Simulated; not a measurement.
## Could FeNi exist in this structure?

Plane-wave DFT with scalar-relativistic PAW potentials. The crystal relaxes under PBE to P4/mmm with a = 2.514 Å, c = 3.580 Å, 11.31 Å³/atom. Collinear spin; the largest site moment is 2.66 μB.

```cif
data_structure
_symmetry_space_group_name_H-M 'P4/mmm'
_symmetry_Int_Tables_number 123
_cell_length_a 2.5142
_cell_length_b 2.5142
_cell_length_c 3.5796
_cell_angle_alpha 90.000
_cell_angle_beta 90.000
_cell_angle_gamma 90.000
_cell_volume 22.63
loop_
_atom_site_label
_atom_site_type_symbol
_atom_site_symmetry_multiplicity
_atom_site_Wyckoff_symbol
_atom_site_fract_x
_atom_site_fract_y
_atom_site_fract_z
_atom_site_occupancy
Fe1 Fe 1 a 0.00000 0.00000 0.00000 1
Ni1 Ni 1 d 0.50000 0.50000 0.50000 1
```

Problem. Test it against the elements, against displacements at the zone centre and against strain.

Solution.
- Energy over the elements: -0.068 eV/atom (PBE, standard states in the same functional, gases uncorrected)
- Optical modes at Γ: all 3 real, 214 to 300 cm⁻¹ (PBEsol, no gap at this level, so no LO-TO term)
- Least eigenvalue of the elastic tensor: 46 GPa (PBEsol, smearing 0.20 eV on a cell relaxed with it; where the run has no gap this value hangs on mesh and smearing)

It passes all three tests. So it is a local minimum against everything tried and bound against the elements. Modes at other wave vectors, other structures and decomposition into other compounds weren't tested here. The modes and the tensor belong to cells relaxed at their own level (10.76 Å³/atom for the tensor), not to the cell shown; modes and shear constants soften as a cell grows, so the larger cell shown may fail a test that the smaller one passes.

Only parallel moments were tried here.

Timing: 7 timed runs behind this needed 3.7 s to 9.2 min of wall time each (median 18 s), on 1 to 4 threads of Arm Neoverse V1 or Arm Neoverse V2 (where recorded). For example: PBE cell relaxation (2 atoms), 2.2 min on one thread; PBEsol phonon run, 3.6 min on one thread; PBEsol elastic-constant run (2 atoms), 9.2 min on one thread. This isn't a like-for-like benchmark. Some hosts were shared, so the times are rough. The program was a development build.
